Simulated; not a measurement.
## AlN: the change of energy above lowest point with volume scale

All results are calculated. Free energy against uniform scaling of the volume at fixed shape and fractions; periodic cell, basis, potentials, k mesh and filling as listed.

The cell before it is scaled or strained (space group Fm-3m, No. 225):
```
CELL_PARAMETERS angstrom
0.00000 1.96900 1.96900
1.96900 0.00000 1.96900
1.96900 1.96900 0.00000
ATOMIC_POSITIONS crystal
Al 0.00000 0.00000 0.00000
N 0.50000 0.50000 0.50000
```

Settings of every row: functional PBE; dispersion none; potentials PAW; wave cutoff 476.2 eV; density cutoff 1904.8 eV; k mesh 8x8x8; k shift 0x0x0; occupations fermi dirac; smearing width 0.01 eV; spin none.

```csv
row,volume scale,V (Å³/atom),energy above lowest point (meV/atom)
1,0.88,6.718,395.1
2,0.92,7.023,247.9
3,0.96,7.328,?
4,1,7.634,68.5
5,1.04,7.939,23.6
6,1.08,8.244,2.1
7,1.12,8.55,0
```

Question: what energy above lowest point should row 3 give?

Worked fit of energy above lowest point. Take u = (V_r/V)^(2/3) − 1 with V_r = 7.7865 Å³ an atom, which is twice the finite (Eulerian) strain; such expansions in the strain, on which the Birch-Murnaghan equation of state is built, carry the rest volume and the bulk modulus. The shown rows have u = 0.1034, 0.07122, 0.01327, -0.01285, -0.03735, -0.06046. Least squares give energy above lowest point = 42.91 + 1705.52 × u + 16452 × u² meV/atom; a straight line predicts inner rows, each left out in turn, worse (root mean square 42 against 0.12 meV/atom). The rows lie off it by -0.1, 0.1, 0.1, -0.1, -0.1, 0.1. Its lowest point lies at u = -0.0518, or V = 8.434 Å³ an atom, and the curvature there gives the bulk modulus at fixed shape and fractions, B = (4/9)(1 + u)² E″(u)/V = 250 GPa. The withheld row has u = 0.04129, so the fit gives 42.91 + 1705.52 × (0.04129) + 16452 × (0.04129)² = 141.4 meV/atom.

The calculation gave 141.4 meV/atom. The fit meets it to the printed digit.

Run times: 7 timed runs behind this (inputs of 2 atoms) took 0.33 to 0.55 s of wall time each (median 0.43 s), on one thread of Intel Xeon at 2.3 GHz. The hosts were shared, so the times are rough. The program was a development build.
